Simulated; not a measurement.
Input and command of a plane-wave DFT calculation:

```yaml
crystal:
  lattice:
    - [4.28105437, 0.0, 0.0]
    - [0.0, 4.28105437, 0.0]
    - [0.0, 0.0, 6.229132153]
  atoms:
    - { symbol: Li, position: [0.0, 0.0, 0.5] }
    - { symbol: Li, position: [0.5, 0.5, 0.5] }
    - { symbol: Mn, position: [0.0, 0.0, 0.0], spin: 3.54 }
    - { symbol: Mn, position: [0.5, 0.5, 0.0], spin: 3.54 }
    - { symbol: As, position: [0.0, 0.5, 0.7727379349] }
    - { symbol: As, position: [0.5, 0.0, 0.2272620651] }
basis:
  ecutwfc: 420
kpoints:
  mp_grid: { grid: [10, 10, 6] }
hamiltonian:
  xc: pbe
scf:
  occupations: { method: gaussian, width: 0.1 }
output:
  forces: true
  stress: true
  eigenvalues: true
  populations: true
magnetization:
  spin_polarized: true
relax:
  adjacent_minimum: "off"
  f_tol: 0.01
  max_steps: 30
  cell: { stress_tol: 0.1, fix: [volume] }
```

```bash
dft run input.yaml --threads 2 --pin off --max-ram 5120MiB --backend cpu --events-out ev --progress --plain --runs-dir out
```

Processor: Arm Neoverse V1, 2 threads, on a host shared with other jobs.

Estimate time, memory and problem size.

About 110 s on 2 threads of Arm Neoverse V1, on a shared host, peak memory 0.84 GiB. It solves 44 bands at 84 k points (the mesh reduced by the symmetry that the task leaves, which can be less than the crystal's) with about 2213 plane waves, in 26 SCF iterations over 3 ionic steps.
